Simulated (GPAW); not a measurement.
# Bi (Im-3m) in GPAW: notebook

One crystal, Bi, is run at these levels: PBE, LDA, PBEsol, RPBE, revPBE; tasks: relaxation of cell and atoms.

All numbers are computed with GPAW 26.7.0; they aren't measurements. Logs are shortened: lines on timing, memory, paths and dates and some standing lists are left out, and cuts for length are marked. The log counts tension as positive stress, the text compression.

### Step 1. Starting point

Symmetry: Im-3m, No. 229, cubic system. The conventional cell has a = 3.963 Å, b = 3.963 Å, c = 3.963 Å, α = 90.00°, β = 90.00°, γ = 90.00°. Around Bi (site symmetry m-3m) lie 8 Bi at 3.43 Å.

This isn't the form of Bi at room conditions, which is rhombohedral.

### Step 2. Relaxation of cell and atoms, PBE

run.py

```python
from ase.filters import FrechetCellFilter
from ase.io import read, write
from ase.optimize import BFGS
from gpaw import GPAW, PW

atoms = read('Bi.xyz')

calc = GPAW(mode=PW(600),
            xc='PBE',
            kpts={'size': (9, 9, 9), 'gamma': True},
            occupations={'name': 'fermi-dirac', 'width': 0.05},
            nbands=15,
            convergence={'density': 1e-05, 'forces': 0.0001},
            maxiter=150,
            txt='gpaw.txt')
atoms.calc = calc
opt = BFGS(FrechetCellFilter(atoms), trajectory='relax.traj', logfile='-')
done = opt.run(fmax=0.01, steps=60)
calc.write('gs.gpw')
write('result.traj', atoms)
print('Converged:', done)
print('Cell:', atoms.cell.cellpar().round(4))
print('Volume:', round(atoms.get_volume(), 4))
print(atoms.get_scaled_positions().round(5))
```

Bi.xyz

```xyz
1
Lattice="-1.9814305318 1.9814305318 1.9814305318 1.9814305318 -1.9814305318 1.9814305318 1.9814305318 1.9814305318 -1.9814305318" Properties=species:S:1:pos:R:3 pbc="T T T"
Bi     0.0000000000      0.0000000000      0.0000000000
```

Potentials or basis: GPAW PAW data sets (gpaw-data 1.2.1), pw.

Started as:

```bash
$ OMP_NUM_THREADS=1 python run.py
```

gpaw.txt:

```text
__  _  _
 | _ |_)|_||  |
 |__||  | ||/\| - 26.7.0

Input parameters:
  mode=PW(ecut=600.0),
  convergence={'density': 1e-05, 'forces': 0.0001},
  kpts=MonkhorstPack(size=(9, 9, 9), gamma=True),
  maxiter=150,
  nbands=15,
  occupations=Occupations(name='fermi-dirac', width=0.05),
  xc=XC(name='PBE')

Diagonalizing LCAO Hamiltonian
Converting LCAO to pw mode

       Bi

Atoms  # Å, Bohr magnetons
|   | symbol |        x |        y |        z |    initial magnetic moments |
|---|--------|----------|----------|----------|-----------------------------|
| 0 |     Bi | 0.000000 | 0.000000 | 0.000000 | ( 0.0000,  0.0000,  0.0000) |

Unit cell  # Å
| periodic |         x |         y |         z |  lengths |     angles |
|----------|-----------|-----------|-----------|----------|------------|
|      yes | -1.981431 |  1.981431 |  1.981431 | 3.431938 | 109.471221 |
|      yes |  1.981431 | -1.981431 |  1.981431 | 3.431938 | 109.471221 |
|      yes |  1.981431 |  1.981431 | -1.981431 | 3.431938 | 109.471221 |

Number of symmetries: 48
Symmetry operations  # r_c * U_cc + t_c -> r_c
|    | kind |            matrix            |
|----|------|------------------------------|
|  0 |  σ   |  1, 1, 1,  0, 0,-1,  0,-1, 0 |
|  1 |  C4  |  1, 1, 1,  0, 0,-1, -1, 0, 0 |
|  2 |  C2  |  1, 1, 1,  0,-1, 0,  0, 0,-1 |
|  3 |  S6  |  1, 1, 1,  0,-1, 0, -1, 0, 0 |
|  4 |  S6  |  1, 1, 1, -1, 0, 0,  0, 0,-1 |
|  5 |  C4  |  1, 1, 1, -1, 0, 0,  0,-1, 0 |
|  6 |  E   |  1, 0, 0,  0, 1, 0,  0, 0, 1 |
|  7 |  σ   |  1, 0, 0,  0, 1, 0, -1,-1,-1 |
|  8 |  σ   |  1, 0, 0,  0, 0, 1,  0, 1, 0 |
|  9 |  C3  |  1, 0, 0,  0, 0, 1, -1,-1,-1 |
| 10 |  C3  |  1, 0, 0, -1,-1,-1,  0, 1, 0 |
| 11 |  σ   |  1, 0, 0, -1,-1,-1,  0, 0, 1 |
| 12 |  σ   |  0, 1, 0,  1, 0, 0,  0, 0, 1 |
| 13 |  C2  |  0, 1, 0,  1, 0, 0, -1,-1,-1 |
| 14 |  C3  |  0, 1, 0,  0, 0, 1,  1, 0, 0 |
| 15 |  S4  |  0, 1, 0,  0, 0, 1, -1,-1,-1 |
| 16 |  S4  |  0, 1, 0, -1,-1,-1,  1, 0, 0 |
| 17 |  C3  |  0, 1, 0, -1,-1,-1,  0, 0, 1 |
| 18 |  C3  |  0, 0, 1,  1, 0, 0,  0, 1, 0 |
| 19 |  S4  |  0, 0, 1,  1, 0, 0, -1,-1,-1 |
| 20 |  σ   |  0, 0, 1,  0, 1, 0,  1, 0, 0 |
| 21 |  C3  |  0, 0, 1,  0, 1, 0, -1,-1,-1 |
| 22 |  C2  |  0, 0, 1, -1,-1,-1,  1, 0, 0 |
| 23 |  S4  |  0, 0, 1, -1,-1,-1,  0, 1, 0 |
| 24 |  C4  |  0, 0,-1,  1, 1, 1,  0,-1, 0 |
| 25 |  σ   |  0, 0,-1,  1, 1, 1, -1, 0, 0 |
| 26 |  S6  |  0, 0,-1,  0,-1, 0,  1, 1, 1 |
| 27 |  C2  |  0, 0,-1,  0,-1, 0, -1, 0, 0 |
| 28 |  C4  |  0, 0,-1, -1, 0, 0,  1, 1, 1 |
| 29 |  S6  |  0, 0,-1, -1, 0, 0,  0,-1, 0 |
| 30 |  S6  |  0,-1, 0,  1, 1, 1,  0, 0,-1 |
| 31 |  C4  |  0,-1, 0,  1, 1, 1, -1, 0, 0 |
| 32 |  C4  |  0,-1, 0,  0, 0,-1,  1, 1, 1 |
| 33 |  S6  |  0,-1, 0,  0, 0,-1, -1, 0, 0 |
| 34 |  σ   |  0,-1, 0, -1, 0, 0,  1, 1, 1 |
| 35 |  C2  |  0,-1, 0, -1, 0, 0,  0, 0,-1 |
| 36 |  C2  | -1, 0, 0,  1, 1, 1,  0, 0,-1 |
| 37 |  S6  | -1, 0, 0,  1, 1, 1,  0,-1, 0 |
| 38 |  S6  | -1, 0, 0,  0, 0,-1,  1, 1, 1 |
| 39 |  C2  | -1, 0, 0,  0, 0,-1,  0,-1, 0 |
| 40 |  C2  | -1, 0, 0,  0,-1, 0,  1, 1, 1 |
| 41 |  i   | -1, 0, 0,  0,-1, 0,  0, 0,-1 |
| 42 |  S4  | -1,-1,-1,  1, 0, 0,  0, 1, 0 |
| 43 |  C3  | -1,-1,-1,  1, 0, 0,  0, 0, 1 |
[... 144 lines left out ...]
Fermi level: 7.684
Eigenvalues  # (at kpt = [0.000, 0.000, 0.000])
| band index |      eig [eV] | occ [0-2] |
|------------|---------------|-----------|
|          0 |       -15.582 |     2.000 |
|          1 |       -15.582 |     2.000 |
|          2 |       -15.582 |     2.000 |
|          3 |       -15.454 |     2.000 |
|          4 |       -15.454 |     2.000 |
|          5 |        -5.774 |     2.000 |
|          6 |        12.753 |     0.000 |
|          7 |        12.753 |     0.000 |
|          8 |        12.753 |     0.000 |
|          9 |        16.913 |     0.000 |
|         10 |        18.218 |     0.000 |
|         11 |        18.218 |     0.000 |
|         12 |        18.218 |     0.000 |
|         13 |        19.289 |     0.000 |
|         14 |        19.289 |     0.000 |

No gap
No difference between direct/indirect transitions

Stress tensor  # eV/Ang^3
|         x |         y |         z |
|-----------|-----------|-----------|
| -0.004689 |  0.000000 |  0.000000 |
|  0.000000 | -0.004689 | -0.000000 |
|  0.000000 | -0.000000 | -0.004689 |

Forces  # eV/Ang
|        x |       y |        z |
|----------|---------|----------|
| -0.00000 | 0.00000 | -0.00000 |  # Bi   0

Interpolating wave functions to new cell

       Bi

Atoms  # Å, Bohr magnetons
|   | symbol |         x |        y |         z |    initial magnetic moments |
|---|--------|-----------|----------|-----------|-----------------------------|
| 0 |     Bi | -0.000000 | 0.000000 | -0.000000 | ( 0.0000,  0.0000,  0.0000) |

Unit cell  # Å
| periodic |         x |         y |         z |  lengths |     angles |
|----------|-----------|-----------|-----------|----------|------------|
|      yes | -1.985565 |  1.985565 |  1.985565 | 3.439099 | 109.471221 |
|      yes |  1.985565 | -1.985565 |  1.985565 | 3.439099 | 109.471221 |
|      yes |  1.985565 |  1.985565 | -1.985565 | 3.439099 | 109.471221 |

Number of symmetries: 48
Symmetry operations  # r_c * U_cc + t_c -> r_c
|    | kind |            matrix            |
|----|------|------------------------------|
|  0 |  σ   |  1, 1, 1,  0, 0,-1,  0,-1, 0 |
|  1 |  C4  |  1, 1, 1,  0, 0,-1, -1, 0, 0 |
|  2 |  C2  |  1, 1, 1,  0,-1, 0,  0, 0,-1 |
|  3 |  S6  |  1, 1, 1,  0,-1, 0, -1, 0, 0 |
|  4 |  S6  |  1, 1, 1, -1, 0, 0,  0, 0,-1 |
|  5 |  C4  |  1, 1, 1, -1, 0, 0,  0,-1, 0 |
|  6 |  E   |  1, 0, 0,  0, 1, 0,  0, 0, 1 |
|  7 |  σ   |  1, 0, 0,  0, 1, 0, -1,-1,-1 |
|  8 |  σ   |  1, 0, 0,  0, 0, 1,  0, 1, 0 |
|  9 |  C3  |  1, 0, 0,  0, 0, 1, -1,-1,-1 |
| 10 |  C3  |  1, 0, 0, -1,-1,-1,  0, 1, 0 |
| 11 |  σ   |  1, 0, 0, -1,-1,-1,  0, 0, 1 |
| 12 |  σ   |  0, 1, 0,  1, 0, 0,  0, 0, 1 |
| 13 |  C2  |  0, 1, 0,  1, 0, 0, -1,-1,-1 |
| 14 |  C3  |  0, 1, 0,  0, 0, 1,  1, 0, 0 |
| 15 |  S4  |  0, 1, 0,  0, 0, 1, -1,-1,-1 |
| 16 |  S4  |  0, 1, 0, -1,-1,-1,  1, 0, 0 |
| 17 |  C3  |  0, 1, 0, -1,-1,-1,  0, 0, 1 |
| 18 |  C3  |  0, 0, 1,  1, 0, 0,  0, 1, 0 |
| 19 |  S4  |  0, 0, 1,  1, 0, 0, -1,-1,-1 |
| 20 |  σ   |  0, 0, 1,  0, 1, 0,  1, 0, 0 |
| 21 |  C3  |  0, 0, 1,  0, 1, 0, -1,-1,-1 |
| 22 |  C2  |  0, 0, 1, -1,-1,-1,  1, 0, 0 |
| 23 |  S4  |  0, 0, 1, -1,-1,-1,  0, 1, 0 |
| 24 |  C4  |  0, 0,-1,  1, 1, 1,  0,-1, 0 |
| 25 |  σ   |  0, 0,-1,  1, 1, 1, -1, 0, 0 |
| 26 |  S6  |  0, 0,-1,  0,-1, 0,  1, 1, 1 |
| 27 |  C2  |  0, 0,-1,  0,-1, 0, -1, 0, 0 |
| 28 |  C4  |  0, 0,-1, -1, 0, 0,  1, 1, 1 |
| 29 |  S6  |  0, 0,-1, -1, 0, 0,  0,-1, 0 |
| 30 |  S6  |  0,-1, 0,  1, 1, 1,  0, 0,-1 |
| 31 |  C4  |  0,-1, 0,  1, 1, 1, -1, 0, 0 |
| 32 |  C4  |  0,-1, 0,  0, 0,-1,  1, 1, 1 |
| 33 |  S6  |  0,-1, 0,  0, 0,-1, -1, 0, 0 |
| 34 |  σ   |  0,-1, 0, -1, 0, 0,  1, 1, 1 |
| 35 |  C2  |  0,-1, 0, -1, 0, 0,  0, 0,-1 |
| 36 |  C2  | -1, 0, 0,  1, 1, 1,  0, 0,-1 |
| 37 |  S6  | -1, 0, 0,  1, 1, 1,  0,-1, 0 |
| 38 |  S6  | -1, 0, 0,  0, 0,-1,  1, 1, 1 |
| 39 |  C2  | -1, 0, 0,  0, 0,-1,  0,-1, 0 |
| 40 |  C2  | -1, 0, 0,  0,-1, 0,  1, 1, 1 |
| 41 |  i   | -1, 0, 0,  0,-1, 0,  0, 0,-1 |
| 42 |  S4  | -1,-1,-1,  1, 0, 0,  0, 1, 0 |
| 43 |  C3  | -1,-1,-1,  1, 0, 0,  0, 0, 1 |
[... 144 lines left out ...]
Fermi level: 7.598
Eigenvalues  # (at kpt = [0.000, 0.000, 0.000])
| band index |      eig [eV] | occ [0-2] |
|------------|---------------|-----------|
|          0 |       -15.654 |     2.000 |
|          1 |       -15.654 |     2.000 |
|          2 |       -15.654 |     2.000 |
|          3 |       -15.529 |     2.000 |
|          4 |       -15.529 |     2.000 |
|          5 |        -5.807 |     2.000 |
|          6 |        12.632 |     0.000 |
|          7 |        12.632 |     0.000 |
|          8 |        12.632 |     0.000 |
|          9 |        16.756 |     0.000 |
|         10 |        18.139 |     0.000 |
|         11 |        18.139 |     0.000 |
|         12 |        18.139 |     0.000 |
|         13 |        19.174 |     0.000 |
|         14 |        19.174 |     0.000 |

No gap
No difference between direct/indirect transitions

Stress tensor  # eV/Ang^3
|         x |         y |         z |
|-----------|-----------|-----------|
| -0.002502 |  0.000000 |  0.000000 |
|  0.000000 | -0.002502 | -0.000000 |
|  0.000000 | -0.000000 | -0.002502 |

Forces  # eV/Ang
|        x |        y |        z |
|----------|----------|----------|
| -0.00000 | -0.00000 | -0.00000 |  # Bi   0

Interpolating wave functions to new cell

       Bi

Atoms  # Å, Bohr magnetons
|   | symbol |         x |        y |        z |    initial magnetic moments |
|---|--------|-----------|----------|----------|-----------------------------|
| 0 |     Bi | -0.000000 | 0.000000 | 0.000000 | ( 0.0000,  0.0000,  0.0000) |

Unit cell  # Å
| periodic |         x |         y |         z |  lengths |     angles |
|----------|-----------|-----------|-----------|----------|------------|
|      yes | -1.990368 |  1.990368 |  1.990368 | 3.447419 | 109.471221 |
|      yes |  1.990368 | -1.990368 |  1.990368 | 3.447419 | 109.471221 |
|      yes |  1.990368 |  1.990368 | -1.990368 | 3.447419 | 109.471221 |

Number of symmetries: 48
Symmetry operations  # r_c * U_cc + t_c -> r_c
|    | kind |            matrix            |
|----|------|------------------------------|
|  0 |  σ   |  1, 1, 1,  0, 0,-1,  0,-1, 0 |
|  1 |  C4  |  1, 1, 1,  0, 0,-1, -1, 0, 0 |
|  2 |  C2  |  1, 1, 1,  0,-1, 0,  0, 0,-1 |
|  3 |  S6  |  1, 1, 1,  0,-1, 0, -1, 0, 0 |
|  4 |  S6  |  1, 1, 1, -1, 0, 0,  0, 0,-1 |
|  5 |  C4  |  1, 1, 1, -1, 0, 0,  0,-1, 0 |
|  6 |  E   |  1, 0, 0,  0, 1, 0,  0, 0, 1 |
|  7 |  σ   |  1, 0, 0,  0, 1, 0, -1,-1,-1 |
|  8 |  σ   |  1, 0, 0,  0, 0, 1,  0, 1, 0 |
|  9 |  C3  |  1, 0, 0,  0, 0, 1, -1,-1,-1 |
| 10 |  C3  |  1, 0, 0, -1,-1,-1,  0, 1, 0 |
| 11 |  σ   |  1, 0, 0, -1,-1,-1,  0, 0, 1 |
| 12 |  σ   |  0, 1, 0,  1, 0, 0,  0, 0, 1 |
| 13 |  C2  |  0, 1, 0,  1, 0, 0, -1,-1,-1 |
| 14 |  C3  |  0, 1, 0,  0, 0, 1,  1, 0, 0 |
| 15 |  S4  |  0, 1, 0,  0, 0, 1, -1,-1,-1 |
| 16 |  S4  |  0, 1, 0, -1,-1,-1,  1, 0, 0 |
| 17 |  C3  |  0, 1, 0, -1,-1,-1,  0, 0, 1 |
| 18 |  C3  |  0, 0, 1,  1, 0, 0,  0, 1, 0 |
| 19 |  S4  |  0, 0, 1,  1, 0, 0, -1,-1,-1 |
| 20 |  σ   |  0, 0, 1,  0, 1, 0,  1, 0, 0 |
| 21 |  C3  |  0, 0, 1,  0, 1, 0, -1,-1,-1 |
| 22 |  C2  |  0, 0, 1, -1,-1,-1,  1, 0, 0 |
| 23 |  S4  |  0, 0, 1, -1,-1,-1,  0, 1, 0 |
| 24 |  C4  |  0, 0,-1,  1, 1, 1,  0,-1, 0 |
| 25 |  σ   |  0, 0,-1,  1, 1, 1, -1, 0, 0 |
| 26 |  S6  |  0, 0,-1,  0,-1, 0,  1, 1, 1 |
| 27 |  C2  |  0, 0,-1,  0,-1, 0, -1, 0, 0 |
| 28 |  C4  |  0, 0,-1, -1, 0, 0,  1, 1, 1 |
| 29 |  S6  |  0, 0,-1, -1, 0, 0,  0,-1, 0 |
| 30 |  S6  |  0,-1, 0,  1, 1, 1,  0, 0,-1 |
| 31 |  C4  |  0,-1, 0,  1, 1, 1, -1, 0, 0 |
| 32 |  C4  |  0,-1, 0,  0, 0,-1,  1, 1, 1 |
| 33 |  S6  |  0,-1, 0,  0, 0,-1, -1, 0, 0 |
| 34 |  σ   |  0,-1, 0, -1, 0, 0,  1, 1, 1 |
| 35 |  C2  |  0,-1, 0, -1, 0, 0,  0, 0,-1 |
| 36 |  C2  | -1, 0, 0,  1, 1, 1,  0, 0,-1 |
| 37 |  S6  | -1, 0, 0,  1, 1, 1,  0,-1, 0 |
| 38 |  S6  | -1, 0, 0,  0, 0,-1,  1, 1, 1 |
| 39 |  C2  | -1, 0, 0,  0, 0,-1,  0,-1, 0 |
| 40 |  C2  | -1, 0, 0,  0,-1, 0,  1, 1, 1 |
| 41 |  i   | -1, 0, 0,  0,-1, 0,  0, 0,-1 |
| 42 |  S4  | -1,-1,-1,  1, 0, 0,  0, 1, 0 |
| 43 |  C3  | -1,-1,-1,  1, 0, 0,  0, 0, 1 |
[... 144 lines left out ...]
Fermi level: 7.499
Eigenvalues  # (at kpt = [0.000, 0.000, 0.000])
| band index |      eig [eV] | occ [0-2] |
|------------|---------------|-----------|
|          0 |       -15.737 |     2.000 |
|          1 |       -15.737 |     2.000 |
|          2 |       -15.737 |     2.000 |
|          3 |       -15.615 |     2.000 |
|          4 |       -15.615 |     2.000 |
|          5 |        -5.845 |     2.000 |
|          6 |        12.492 |     0.000 |
|          7 |        12.492 |     0.000 |
|          8 |        12.492 |     0.000 |
|          9 |        16.575 |     0.000 |
|         10 |        18.048 |     0.000 |
|         11 |        18.048 |     0.000 |
|         12 |        18.048 |     0.000 |
|         13 |        19.040 |     0.000 |
|         14 |        19.040 |     0.000 |

No gap
No difference between direct/indirect transitions

Stress tensor  # eV/Ang^3
|         x |         y |         z |
|-----------|-----------|-----------|
| -0.000045 |  0.000000 |  0.000000 |
|  0.000000 | -0.000045 | -0.000000 |
|  0.000000 | -0.000000 | -0.000045 |

Forces  # eV/Ang
|       x |       y |       z |
|---------|---------|---------|
| 0.00000 | 0.00000 | 0.00000 |  # Bi   0

# Writing to gs.gpw (mode='')
```

Run time: 22 s. Hardware: 1 thread of Arm Neoverse V1, shared host; peak memory 0.16 GiB.

What came out:

| Item | Value |
| --- | --- |
| Free energy | -4.5598 eV |
| Relaxed volume | 31.54 Å³/atom |
| Relaxed cell | a = 3.447 Å, b = 3.447 Å, c = 3.447 Å, α = 109.47°, β = 109.47°, γ = 109.47° |
| Space group after relaxing (to 0.05 Å) | Im-3m (No. 229) |
| Energy gained by relaxing | 1.1 meV/atom |
| Ionic steps | 3 |
| Pressure after relaxing | 0.0 GPa |
| Band gap on the k mesh | none (metal or under the smearing width) |

The path:
```csv
step,energy change (eV),largest force (eV/Å),pressure (GPa),volume (Å³)
1,0.0000,0.0000,0.75,31.12
2,-0.0007,0.0000,0.40,31.31
3,-0.0011,0.0000,0.01,31.54
```

Final structure:
```
CELL_PARAMETERS angstrom
-1.99037 1.99037 1.99037
1.99037 -1.99037 1.99037
1.99037 1.99037 -1.99037
ATOMIC_POSITIONS crystal
Bi 0.00000 0.00000 0.00000
```

Levels at points of the mesh, in eV from the Fermi level:
| k point | band 4 | band 5 | band 6 | band 7 | band 8 | band 9 | band 10 | band 11 |
| --- | --- | --- | --- | --- | --- | --- | --- | --- |
| (0.00, 0.00, 0.00) | -23.11 | -23.11 | -13.34 | 4.99 | 4.99 | 4.99 | 9.08 | 10.55 |

Caveat: the real-space grid changes only in steps as the cell moves; spin-orbit coupling is left out, which moves the levels of the heavy elements.

[end of part 1 of 2]
